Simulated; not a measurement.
# Clamped-ion strain scan in BeS

The calculation used DFT r2SCAN, scalar-relativistic, plane waves, PAW. Settings: plane waves to 500 eV, k-mesh 8×8×8 (Γ-centred), Gaussian smearing 0.05 eV. No spin polarisation. Energies are free energies at this smearing, counted from the undisturbed cell; pressure is positive in compression.

The undisturbed cell (as given, not relaxed at this level; it stands at 1.1 GPa):

```yaml
crystal:
  lattice:
    - [0.00000, 2.42500, 2.42500]
    - [2.42500, 0.00000, 2.42500]
    - [2.42500, 2.42500, 0.00000]
  atoms:
    - { symbol: Be, position: [0.00000, 0.00000, 0.00000] }
    - { symbol: S, position: [0.75000, 0.75000, 0.75000] }
```

The cell is strained by ε times the Voigt pattern (0, 0, 0, 0, 0, 1) (xx, yy, zz, yz, xz, xy; engineering shear) with fractional coordinates fixed.

```tsv
ε	ΔE (meV/atom)	stress summed along the pattern (GPa, tension positive)	pressure (GPa)	gap on the mesh (eV)
-0.0600	16.4	-6.11	1.6	3.33
-0.0300	4.1	-3.04	1.3	3.47
0.0000	0.0	0.00	1.1	3.56
0.0150	1.0	1.52	1.2	3.53
0.0450	?	4.57	1.4	?
0.0525	12.5	5.34	1.5	3.37
```

By symmetry 0.0600 repeats -0.0600, -0.0450 repeats 0.0450, 0.0300 repeats -0.0300, -0.0150 repeats 0.0150 in energy; the slope of the energy along the path changes sign there.

Question: Give the withheld values.

Answer: ΔE (meV/atom) at ε = 0.0450: 9.2; gap on the mesh (eV) at ε = 0.0450: 3.41.

Run times: 6 of the runs behind this (r2SCAN single point; inputs of 2 atoms) needed 2.5 to 6.5 s of wall time each (median 6.3 s), on one thread (processor not recorded). The program was a development build.
